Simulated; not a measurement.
# HfOs under pressure

Theory: DFT PBEsol, scalar-relativistic, plane waves, PAW. Cutoff 420 eV, 14×14×14 k-points (Γ-centred), Fermi-Dirac smearing of 0.15 eV. No spin polarisation. Phonons by linear response, acoustic sum rule imposed.

The cell, relaxed at this level:
```cif
data_structure
_symmetry_space_group_name_H-M 'Pm-3m'
_symmetry_Int_Tables_number 221
_cell_length_a 3.2240
_cell_length_b 3.2240
_cell_length_c 3.2240
_cell_angle_alpha 90.000
_cell_angle_beta 90.000
_cell_angle_gamma 90.000
_cell_volume 33.51
loop_
_atom_site_label
_atom_site_type_symbol
_atom_site_symmetry_multiplicity
_atom_site_Wyckoff_symbol
_atom_site_fract_x
_atom_site_fract_y
_atom_site_fract_z
_atom_site_occupancy
Hf1 Hf 1 a 0.00000 0.00000 0.00000 1
Os1 Os 1 b 0.50000 0.50000 0.50000 1
```

In a metal, frequencies and elastic constants depend on the k mesh and the smearing, soft modes and shear constants most. Spin–orbit coupling is left out, which matters for heavy elements.

The cell is relaxed again at 5 and 15 GPa. How do volume, gap and optical modes at Γ (cm⁻¹, counted from the lowest optical one; a degenerate one stands once) change?

Results:

|  | 0 GPa | 5 GPa | 15 GPa |
| --- | --- | --- | --- |
| V/V0 | 1.000 | 0.980 | 0.946 |
| gap (eV) | 0.00 | 0.00 | 0.00 |
| mode 1 | 157 | 164 | 178 |

Run times: 3 timed runs behind this (PBEsol phonon) needed 60 to 78 s of wall time each, on one thread of Arm Neoverse V1 or Arm Neoverse V2. Launch command: `dft run input.yaml --threads 1 --pin off --max-ram 3072MiB --backend cpu --events-out ev --progress --plain --runs-dir out`. The hosts were shared, so the times are rough. The program was a development build.
